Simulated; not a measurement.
How much do the gradients of Hg3S2F2 depend on the method?

Cell: a Materials Project structure (computed, not necessarily an observed phase), taken as it stands.

Space group I2_13 (No. 199); a = 8.1908 Å.

| site | Wyckoff | site symmetry | x | y | z |
| --- | --- | --- | --- | --- | --- |
| Hg | 12b | 2.. | 0.0000 | 0.7500 | 0.1710 |
| S | 8a | .3. | 0.2110 | 0.7110 | 0.7890 |
| F | 8a | .3. | 0.9681 | 0.4681 | 0.0319 |

One atom of each set is listed; the run and its k-mesh use a cell of 14 atoms with edges of 7.09, 7.09, 7.09 Å.

First run. Method: Kohn–Sham DFT, PBE, plane waves and PAW, scalar-relativistic, 420 eV cutoff, Γ-centred 4×4×4 k-points, Fermi–Dirac smearing 0.02 eV.

```
site  V_zz (10²¹ V/m²)     η
  Hg             -45.0  0.38
   S             -3.01  0.00
   F             -2.21  0.00
```

Second run. The same atoms and settings, except that spin–orbit coupling is included (fully relativistic PAW files).

Question: What does the second run give?

Answer: 

```
site   V_zz     η  change of V_zz
  Hg  -43.8  0.39           +1.21
   S  -3.07  0.00           -0.06
   F  -2.27  0.00           -0.06
```

The largest change of V_zz is on Hg, from -45.0 to -43.8. In per cent, |V_zz| changes by -3 on Hg, +2 on S, +3 on F (all sites that start above 0.5).

Cost: of two timed runs behind this (inputs of 14 atoms), the shorter took 14 s of wall time and the longer 2.5 min, on one thread of Intel Xeon Platinum 8488C (Sapphire Rapids). Launch command: `dft run input.yaml --threads 1 --pin off --max-ram 2560MiB --backend cpu --events-out ev --progress --plain --runs-dir out`. The hosts were shared with other jobs. The program was a development build.
